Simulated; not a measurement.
## Sensitivity of the gradients in KPH₂O₄ to the input

This input was run with an electronic-structure code:

```yaml
crystal:
  lattice:
    - [0.0, 5.265, 3.45]
    - [5.22, 0.0, 3.45]
    - [5.22, 5.265, 0.0]
  atoms:
    - { symbol: K, position: [0.488, 0.488, 0.512] }
    - { symbol: K, position: [0.738, 0.738, 0.762] }
    - { symbol: H, position: [0.092, 0.641, 0.284] }
    - { symbol: H, position: [0.641, 0.092, 0.983] }
    - { symbol: H, position: [0.966, 0.267, 0.158] }
    - { symbol: H, position: [0.267, 0.966, 0.609] }
    - { symbol: P, position: [0.0, 0.0, 0.0] }
    - { symbol: P, position: [0.25, 0.25, 0.25] }
    - { symbol: O, position: [0.9505, 0.7875, 0.2815] }
    - { symbol: O, position: [0.7875, 0.9505, 0.9805] }
    - { symbol: O, position: [0.9685, 0.2695, 0.2995] }
    - { symbol: O, position: [0.2695, 0.9685, 0.4625] }
    - { symbol: O, position: [0.973, 0.274, 0.958] }
    - { symbol: O, position: [0.274, 0.973, 0.795] }
    - { symbol: O, position: [0.292, 0.455, 0.277] }
    - { symbol: O, position: [0.455, 0.292, 0.976] }
kpoints:
  mp_grid: { grid: [5, 5, 5] }
scf:
  occupations: { method: fermi_dirac, width: 0.02 }
hamiltonian:
  xc: lda
  pseudopotentials: { kind: paw }
output:
  forces: true
  stress: true
  populations: true
  efg:
    quadrupole_moments_barn: { K: 0.0603, H: 0.00285783, O: -0.02558 }
    contact_densities: true
```

It converged. Of its output the block on the nuclei alone is shown, without the SCF iterations, energies, forces and stress (one atom of each set):

```
--- PAW observables at the nuclei: V_zz in 10²¹ V/m², potentials from the cell's mean, atoms counted from 1 ---
  atom   1  K  V_zz =    -0.919097   η = 0.7242   by run symmetry: allowed   C_q = -1.3401 MHz
            electrostatic potential = -2064.303445 V   contact ρ = 34516.143892 e/Å³
  atom   3  H  V_zz =    +1.455859   η = 0.1164   by run symmetry: allowed   C_q = +0.1006 MHz
            electrostatic potential = -35.221306 V   contact ρ = 2.260185 e/Å³
  atom   7  P  V_zz =    -2.485726   η = 0.4914   by run symmetry: allowed
            electrostatic potential = -1487.581385 V   contact ρ = 15867.276311 e/Å³
  atom   9  O  V_zz =    +9.903958   η = 0.6547   by run symmetry: allowed   C_q = -6.1258 MHz
            electrostatic potential = -617.721015 V   contact ρ = 2122.963814 e/Å³
  atom  13  O  V_zz =    +7.810684   η = 0.4182   by run symmetry: allowed   C_q = -4.8311 MHz
            electrostatic potential = -618.719291 V   contact ρ = 2124.236779 e/Å³
```

Question: Can these gradients be trusted, and how do they compare with a run on standard settings?

Answer: As results of these settings, within the limits told below. Against the standard input the change is `hamiltonian.xc`: pbe → lda. A site carries the number of its first atom; V_zz in 10²¹ V/m².

```csv
site,V_zz standard,η standard,V_zz here,η here
K,-1.05,0.64,-0.92,0.72
H,1.35,0.13,1.46,0.12
P,-2.55,0.49,-2.49,0.49
O9,10.34,0.68,9.90,0.65
O13,8.12,0.44,7.81,0.42
```

The largest change of V_zz is on O9, from 10.34 to 9.90. In per cent, |V_zz| changes by -13 on K, +7 on H, -3 on P, -4 on O (all sites that start above 0.5). SCF iterations: 7 and 8.

On the reference run: At this cell the principal stresses reach 5 GPa in size with PBE, which can matter for small gradients. The largest force is 1.4 eV/Å, so the atoms aren't at the calculated equilibrium and relaxing them would move these values.

Time and hardware: two timed runs behind this (inputs of 16 atoms) took 33 s of wall time each, on one thread of Arm Neoverse V2. Launch command: `dft run input.yaml --threads 1 --pin off --max-ram 3072MiB --backend cpu --events-out ev --progress --plain --runs-dir out`. The hosts were shared, so the times are rough. The program was a development build.
